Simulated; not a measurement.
# AgAu (P-6m2): further runs

Runs on AgAu. Level: r2SCAN. Tasks: single point, equation of state.

All numbers are computed with an electronic-structure code; they aren't measurements. Logs are shortened: lines on timing, memory, paths and dates and some standing lists are left out, and cuts for length are marked.

### 1 Starting point

Symmetry: P-6m2, No. 187, hexagonal system. Conventional cell: a = 2.935 Å, b = 2.935 Å, c = 4.697 Å, α = 90.00°, β = 90.00°, γ = 120.00°. Around Au (site symmetry -6m2) lie 6 Ag at 2.90 Å and 6 Au at 2.94 Å. Ag (site symmetry -6m2) has 6 Au at 2.90 Å and 6 Ag at 2.94 Å as nearest neighbours.

The cell comes from a database or a generator and needn't be the stable form of this composition.

### 2 Single point, r2SCAN, 16.47 Å³/atom (volume scaled by 0.94)

File input.yaml:

```yaml
crystal:
  lattice:
    - [2.8752484235, 0.0, 0.0]
    - [-1.4376242118, 2.490038177, 0.0]
    - [0.0, 0.0, 4.6010229409]
  atoms:
    - { symbol: Au, position: [0.6666666667, 0.3333333333, 0.0] }
    - { symbol: Ag, position: [0.0, 0.0, 0.5] }
hamiltonian:
  xc: r2scan
  pseudopotentials: { kind: paw }
kpoints:
  mp_grid: { grid: [10, 10, 6] }
scf:
  occupations: { method: fermi_dirac, width: 0.05 }
output:
  forces: true
  stress: true
  eigenvalues: true
  write_density: true
  write_potential: true
  elf: true
  volumetric_format: npy
```

Potentials or basis: built-in PAW.

On the command line:

```sh
$ dft run input.yaml --threads 2 --pin off --max-ram 5632MiB --backend cpu --events-out ev --progress --plain --runs-dir out
```

What it wrote:

```text
Warning: RAYON_NUM_THREADS=2 ignored (pool sized by the plan → 2); use --threads N
Engine: dft, x86_64-unknown-linux-gnu
Pseudopotentials: kind: paw
Pseudopotential: Au, paw, valence charge 19, recommended cutoff 500 eV (meta_gga), Au.paw
Pseudopotential: Ag, paw, valence charge 19, recommended cutoff 500 eV (meta_gga), Ag.paw
Functional definition: r2SCAN
  parameter k0 = 0.174
  parameter k1 = 0.065
  parameter a1 = 4.9479
  exchange = r2scan_x(k0 = k0, k1 = k1, a1 = a1)
  correlation = r2scan_c
Crystal: 2 atoms, lattice volume = 32.941 Å³
Basis set: ecut = 500 eV, 833 PW (Γ), exchange–correlation on 96×96×144 points (64 copies of the dense FFT grid, shifted against one another)
Bands: 23, of which v1, the nominal top of the filled ones, is band 19 counted from 1 (18 counted from 0)
Symmetry: 12 space group operations
Space group: P-6m2 (ITA 187), of the structure as read, at distance tolerance 3.2e-5 Å
k-points: 56 of 600 (time reversal used)
Non-local potential: Au, projectors of the file, l = 0: 3, l = 1: 2, l = 2: 2, l = 3: 1
Non-local potential: Ag, projectors of the file, l = 0: 3, l = 1: 2, l = 2: 2, l = 3: 1
PAW form: soft (Blöchl's): semilocal exchange-correlation on the pseudo side does not see the compensation charge
PAW frozen core: Au, regenerated for the run's functional (the file was generated under x = pbe(κ = 0.804, μ = 0.2195149727645171), c = pbe(β = 0.06672455060314922))
PAW frozen core: Ag, regenerated for the run's functional (the file was generated under x = pbe(κ = 0.804, μ = 0.2195149727645171), c = pbe(β = 0.06672455060314922))
PAW one-centre angular grid: Au, 590 points (default); XC on 160 Gauss nodes
PAW one-centre angular grid: Ag, 590 points (default); XC on 160 Gauss nodes
Initial density: superposition of atomic densities (neutral atoms: chi_scale 0, normalization atom), corrected by the library's trained network
Initial wavefunctions: pseudopotential atomic-orbital guess
Functional: x = r2scan, c = r2scan; τ floored in thin density (d = 2e-4 eV/Å³)
SCF iter   1: F=—  HF=-20767.492699 eV  |F-HF|=—  |Δ(HF+E_count)|=         —  Δρ=1.46e-2  dr2=7.40e-2  dr2_τ=6.14e-3  ethr=1.77e-3  ⟨swp⟩=4.9  Hψ=4955  notcnv=0
preconditioner: auto → Kerker (q_TF=auto, 2.794 Å⁻¹)  [metal: Δε(μ)=0.075 eV  Ē_g=12.146 eV  σ=0.050 eV  W_gap=0.36  n_scr=10 (ndim 8)  ℏωp=30.3 eV  f_vac=0.000  D(μ)=0.97/eV (n_scr^D=2)]
SCF iter   2: F=—  HF=-20767.480339 eV  |F-HF|=—  |Δ(HF+E_count)|=   1.24e-2  Δρ=6.47e-3  dr2=1.32e-2  dr2_τ=1.82e-3  ethr=1.95e-4  ⟨swp⟩=2.2  Hψ=2118  notcnv=0  defer=7
SCF iter   3: F=—  HF=-20767.480546 eV  |F-HF|=—  |Δ(HF+E_count)|=   2.06e-4  Δρ=2.20e-3  dr2=1.33e-3  dr2_τ=7.20e-5  ethr=3.48e-5  ⟨swp⟩=2.4  Hψ=2026  notcnv=0  defer=7
SCF iter   4: F=—  HF=-20767.480862 eV  |F-HF|=—  |Δ(HF+E_count)|=   3.17e-4  Δρ=6.27e-4  dr2=1.09e-4  dr2_τ=6.34e-6  ethr=3.50e-6  ⟨swp⟩=2.0  Hψ=2347  notcnv=0  defer=7
SCF iter   5: F=—  HF=-20767.480885 eV  |F-HF|=—  |Δ(HF+E_count)|=   2.24e-5  Δρ=2.29e-4  dr2=2.11e-5  dr2_τ=1.19e-6  ethr=2.88e-7  ⟨swp⟩=2.3  Hψ=2102  notcnv=0  defer=7
SCF iter   6: F=—  HF=-20767.480911 eV  |F-HF|=—  |Δ(HF+E_count)|=   2.65e-5  Δρ=9.74e-5  dr2=4.41e-6  dr2_τ=1.51e-7  ethr=5.56e-8  ⟨swp⟩=2.0  Hψ=1891  notcnv=0  defer=7
SCF iter   7: F=—  HF=-20767.480911 eV  |F-HF|=—  |Δ(HF+E_count)|=   2.52e-7  Δρ=2.93e-5  dr2=3.29e-7  dr2_τ=1.45e-8  ethr=1.16e-8  ⟨swp⟩=2.0  Hψ=1900  notcnv=0  defer=7
SCF iter   8: F=-20767.480911 eV  HF=-20767.480911 eV  |F-HF|=8.50e-9  |Δ(HF+E_count)|=   7.90e-8  Δρ=7.93e-6  dr2=2.81e-8  dr2_τ=6.43e-10  ethr=2.63e-10  ⟨swp⟩=8.7  Hψ=8323  notcnv=0
SCF 1 converged in 8 iterations: F = -20767.480911 eV  dr2 = 2.81e-8
SCF converged after 8 iterations
Free energy (F): -20767.480911 eV
Harris-Foulkes:  -20767.480911 eV  (|F-HF|=8.50e-9)
Internal energy: -20767.473682 eV  (E = F + TS)
E sigma→0 (E₀):  -20767.477297 eV
Entropy (-TS):   -0.007229 eV (-3.615 meV/atom)
Fermi energy:    19.746448 eV
--- Per-component energies (eV) ---
  E_band       = -451.513484
  E_kinetic    = 1135.581995
  E_local      = -3805.067520  (includes V_loc(G=0)·N_el)
  E_nonlocal   = 156.901515
  E_hartree    = 1697.502023
  E_xc         = -397.616690
  E_vxc        = -571.179767  (∫ρ·V_xc dr)
  E_paw        = -13653.650687  (= ΣΔE_a)
  E_vpaw       = -802.664445  (= ΣTr[D̂ρ^β])
  E_aug_tail   = 0.000760  (compensation charges beyond the density's cutoff)
  E_vtau       = 39.900914  (kinetic-family band-sum trace: ∫τ·v_τ [+ j·A + Jᵃ·Aᵃ] dr)
  E_ewald      = -5900.439443
  E_core_change = -0.685634  (= ΣΔE_core)
  E_smearing   = -0.007229  (= −TS)
  E_closure    = 0.000000  (closes the sum)
  Σ components = -20767.480911   (vs F -20767.480911, Δ=0.00e0)
--- Forces (eV/Å), atoms counted from 1 ---
  atom   1  Au     0.00000000     0.00000000     0.00000000
  atom   2  Ag    -0.00000000    -0.00000000     0.00000000
  max |Σ_I F_I| component: 2.02e-17 eV/Å
--- Stress (GPa, compression-positive) ---
        7.765251       0.000000       0.000000
        0.000000       7.765251       0.000000
        0.000000       0.000000      10.548159
  P = ⅓ Tr σ = 8.6929 GPa (86.929 kbar)
--- Band table (eV; the first three rows and the last of 56) ---
  k-point 0: bands = ["-87.9824", "-74.9119", "-38.8836", "-38.7550", "-38.7550", "-37.5245", "-37.4680", "-37.4680", "10.2648", "12.5462", "14.6523", "14.6523", "14.6838", "15.0749", "15.0749", "15.3161", "15.3161", "16.9287", "16.9287", "19.2894", "23.8083", "35.1882", "37.6123"]
  k-point 1: bands = ["-87.9824", "-74.9119", "-38.8811", "-38.7549", "-38.7549", "-37.5275", "-37.4681", "-37.4681", "10.4833", "12.6222", "14.5764", "14.5764", "14.6178", "14.9530", "14.9530", "15.5493", "15.5493", "16.9099", "16.9099", "17.9641", "25.5476", "34.9143", "36.9995"]
  k-point 2: bands = ["-87.9824", "-74.9119", "-38.8759", "-38.7548", "-38.7548", "-37.5335", "-37.4682", "-37.4682", "11.0233", "12.8191", "14.5084", "14.5084", "14.5108", "14.7570", "14.7570", "15.9361", "15.9361", "16.0304", "16.8196", "16.8196", "28.7409", "34.4098", "35.8848"]
  k-point 55: bands = ["-87.9720", "-74.8977", "-38.9058", "-38.8697", "-38.8518", "-37.5738", "-37.5490", "-37.5141", "13.3153", "13.4217", "14.0718", "14.1191", "14.7156", "14.7955", "15.4847", "15.5972", "16.7119", "17.1276", "22.9246", "23.1232", "24.9813", "26.7110", "27.0965"]
```

v_z.tsv:

```text
# z_ang	v_es[eV]	v_tot[eV]
# format = dft-planar-average/11
# xc	r2scan
# density_cutoff_ev	2000
# datasets	Au=:simpson_from_first_knot:soft:shift=0	Ag=:simpson_from_first_knot:soft:shift=0
# lattice	2.875248424	0.000000000	0.000000000
# lattice	-1.437624212	2.490038177	0.000000000
# lattice	0.000000000	0.000000000	4.601022941
# sites	2
# site	79	1.437624212	0.830012726	0.000000000
# site	47	-0.000000000	-0.000000000	2.300511470
0.000000	2.606651e0	-1.495521e1
0.127806	2.973409e0	-1.441845e1
0.255612	4.092189e0	-1.276418e1
0.383419	5.997830e0	-1.002535e1
0.511225	8.655225e0	-6.227281e0
0.639031	1.185794e1	-1.680248e0
[... 28 lines left out ...]
4.345411	4.092189e0	-1.276418e1
4.473217	2.973409e0	-1.441845e1
```

Wall time 20 s (2 threads of Intel Xeon at 2.50GHz (Skylake/Cascade Lake), shared host); peak memory 0.46 GiB.

Results:

```yaml
Free_energy: -20767.4809 eV
Pressure: 8.7 GPa
Band_gap_on_the_k_mesh: none (metal or under the smearing width)
```

Caveat: the PAW data sets come from PBE, with cores solved anew for the run's functional, which leaves a small shift of forces and pressure.

### 3 Single point, r2SCAN, 16.82 Å³/atom (volume scaled by 0.96)

File input.yaml:

```yaml
crystal:
  lattice:
    - [2.895497319, 0.0, 0.0]
    - [-1.4477486595, 2.5075742349, 0.0]
    - [0.0, 0.0, 4.6334255785]
  atoms:
    - { symbol: Au, position: [0.6666666667, 0.3333333333, 0.0] }
    - { symbol: Ag, position: [0.0, 0.0, 0.5] }
hamiltonian:
  xc: r2scan
  pseudopotentials: { kind: paw }
kpoints:
  mp_grid: { grid: [10, 10, 6] }
scf:
  occupations: { method: fermi_dirac, width: 0.05 }
output:
  forces: true
  stress: true
  eigenvalues: true
```

Potentials or basis: built-in PAW.

On the command line:

```sh
$ dft run input.yaml --threads 2 --pin off --max-ram 5632MiB --backend cpu --events-out ev --progress --plain --runs-dir out
```

It took 16 s on 2 threads of Intel Xeon at 2.50GHz (Skylake/Cascade Lake), shared host; peak memory 0.47 GiB.

It converged, with:

* Free energy: -20767.5113 eV
* Pressure: 5.3 GPa
* Band gap on the k mesh: none (metal or under the smearing width)

Caveat: the PAW data sets come from PBE, with cores solved anew for the run's functional, which leaves a small shift of forces and pressure.

### 4 Single point, r2SCAN, 17.17 Å³/atom (volume scaled by 0.98)

input.yaml: that of step 3 with these lines changed.

```diff
@@ -2,5 +2,5 @@
   lattice:
-    - [2.895497319, 0.0, 0.0]
-    - [-1.4477486595, 2.5075742349, 0.0]
-    - [0.0, 0.0, 4.6334255785]
+    - [2.9154668971, 0.0, 0.0]
+    - [-1.4577334486, 2.5248683968, 0.0]
+    - [0.0, 0.0, 4.6653812475]
   atoms:
@@ -19 +19,5 @@
   eigenvalues: true
+  write_density: true
+  write_potential: true
+  elf: true
+  volumetric_format: npy
```

On the command line:

```sh
$ dft run input.yaml --threads 2 --pin off --max-ram 5632MiB --backend cpu --events-out ev --progress --plain --runs-dir out
```

Wall time 19 s (2 threads of Intel Xeon at 2.50GHz (Skylake/Cascade Lake), shared host); peak memory 0.47 GiB.

The run converged. Its results:

- Free energy: -20767.5277 eV
- Pressure: 2.3 GPa
- Band gap on the k mesh: none (metal or under the smearing width)

Caveat: the PAW data sets come from PBE, with cores solved anew for the run's functional, which leaves a small shift of forces and pressure.

### 5 Single point, r2SCAN, 17.52 Å³/atom

File input.yaml:

```yaml
crystal:
  lattice:
    - [2.9351665953, 0.0, 0.0]
    - [-1.4675832977, 2.5419288359, 0.0]
    - [0.0, 0.0, 4.69690505]
  atoms:
    - { symbol: Au, position: [0.6666666667, 0.3333333333, 0.0] }
    - { symbol: Ag, position: [0.0, 0.0, 0.5] }
hamiltonian:
  xc: r2scan
  pseudopotentials: { kind: paw }
kpoints:
  mp_grid: { grid: [10, 10, 6] }
scf:
  occupations: { method: fermi_dirac, width: 0.05 }
output:
  forces: true
  stress: true
  eigenvalues: true
```

On the command line:

```sh
$ dft run input.yaml --threads 2 --pin off --max-ram 5632MiB --backend cpu --events-out ev --progress --plain --runs-dir out
```

Wall time 19 s (2 threads of Intel Xeon at 2.50GHz (Skylake/Cascade Lake), shared host); peak memory 0.47 GiB.

The run converged. Its results:

```
Free energy            : -20767.5318 eV
Pressure               : -0.3 GPa
Band gap on the k mesh : none (metal or under the smearing width)
```

Caveat: the PAW data sets come from PBE, with cores solved anew for the run's functional, which leaves a small shift of forces and pressure.

### 6 Single point, r2SCAN, 17.87 Å³/atom (volume scaled by 1.02)

input.yaml: that of step 5 with these lines changed.

```diff
@@ -2,5 +2,5 @@
   lattice:
-    - [2.9351665953, 0.0, 0.0]
-    - [-1.4675832977, 2.5419288359, 0.0]
-    - [0.0, 0.0, 4.69690505]
+    - [2.9546053512, 0.0, 0.0]
+    - [-1.4773026756, 2.5587632923, 0.0]
+    - [0.0, 0.0, 4.728011288]
   atoms:
@@ -19 +19,5 @@
   eigenvalues: true
+  write_density: true
+  write_potential: true
+  elf: true
+  volumetric_format: npy
```

Potentials or basis: built-in PAW.

On the command line:

```sh
$ dft run input.yaml --threads 2 --pin off --max-ram 5632MiB --backend cpu --events-out ev --progress --plain --runs-dir out
```

Wall time 21 s (2 threads of Intel Xeon at 2.50GHz (Skylake/Cascade Lake), shared host); peak memory 0.47 GiB.

The run converged. Its results:

```yaml
Free_energy: -20767.5252 eV
Pressure: -2.6 GPa
Band_gap_on_the_k_mesh: none (metal or under the smearing width)
```

Caveat: the PAW data sets come from PBE, with cores solved anew for the run's functional, which leaves a small shift of forces and pressure.

### 7 Single point, r2SCAN, 18.22 Å³/atom (volume scaled by 1.04)

input.yaml: that of step 6 with these lines changed.

```diff
@@ -2,5 +2,5 @@
   lattice:
-    - [2.9546053512, 0.0, 0.0]
-    - [-1.4773026756, 2.5587632923, 0.0]
-    - [0.0, 0.0, 4.728011288]
+    - [2.9737916378, 0.0, 0.0]
+    - [-1.486895819, 2.5753791039, 0.0]
+    - [0.0, 0.0, 4.7587135203]
   atoms:
```

On the command line:

```sh
$ dft run input.yaml --threads 2 --pin off --max-ram 5632MiB --backend cpu --events-out ev --progress --plain --runs-dir out
```

Wall time 18 s (2 threads of Intel Xeon at 2.50GHz (Skylake/Cascade Lake), shared host); peak memory 0.47 GiB.

It converged, with:

```
Free energy            : -20767.5092 eV
Pressure               : -4.6 GPa
Band gap on the k mesh : none (metal or under the smearing width)
```

Caveat: the PAW data sets come from PBE, with cores solved anew for the run's functional, which leaves a small shift of forces and pressure.

### 8 Single point, r2SCAN, 18.57 Å³/atom (volume scaled by 1.06)

input.yaml: that of step 7 with these lines changed.

```diff
@@ -2,5 +2,5 @@
   lattice:
-    - [2.9737916378, 0.0, 0.0]
-    - [-1.486895819, 2.5753791039, 0.0]
-    - [0.0, 0.0, 4.7587135203]
+    - [2.9927334965, 0.0, 0.0]
+    - [-1.4963667483, 2.5917832348, 0.0]
+    - [0.0, 0.0, 4.7890246147]
   atoms:
```

On the command line:

```sh
$ dft run input.yaml --threads 2 --pin off --max-ram 5632MiB --backend cpu --events-out ev --progress --plain --runs-dir out
```

Wall time 20 s (2 threads of Intel Xeon at 2.50GHz (Skylake/Cascade Lake), shared host); peak memory 0.47 GiB.

Results (log left out):

| Property | Result |
| --- | --- |
| Free energy | -20767.4850 eV |
| Pressure | -6.4 GPa |
| Band gap on the k mesh | none (metal or under the smearing width) |

Caveat: the PAW data sets come from PBE, with cores solved anew for the run's functional, which leaves a small shift of forces and pressure.

### 9 Equation of state, r2SCAN

Potentials or basis: built-in PAW.

This step only gathers the single runs of the series.

Results:

```yaml
Equilibrium_volume: 17.47 Å³/atom
Bulk_modulus_at_fixed_shape_and_positions: 124 GPa
Pressure_derivative_of_the_bulk_modulus: 5.7
```

Energy against volume, from the lowest point:
```
volume (Å³/atom)  energy (meV/atom)
          16.470              25.46
          16.821              10.25
          17.171               2.06
          17.522               0.00
          17.872               3.32
          18.223              11.33
          18.573              23.39
```

Caveat: the cell was scaled at fixed shape and fractional positions, which overstates the stiffness of a crystal with free parameters, most of all of layers and chains; the PAW data sets were made with another functional, which shifts forces and pressure a little. The run has no spin-orbit coupling, so splittings on Au are missing.
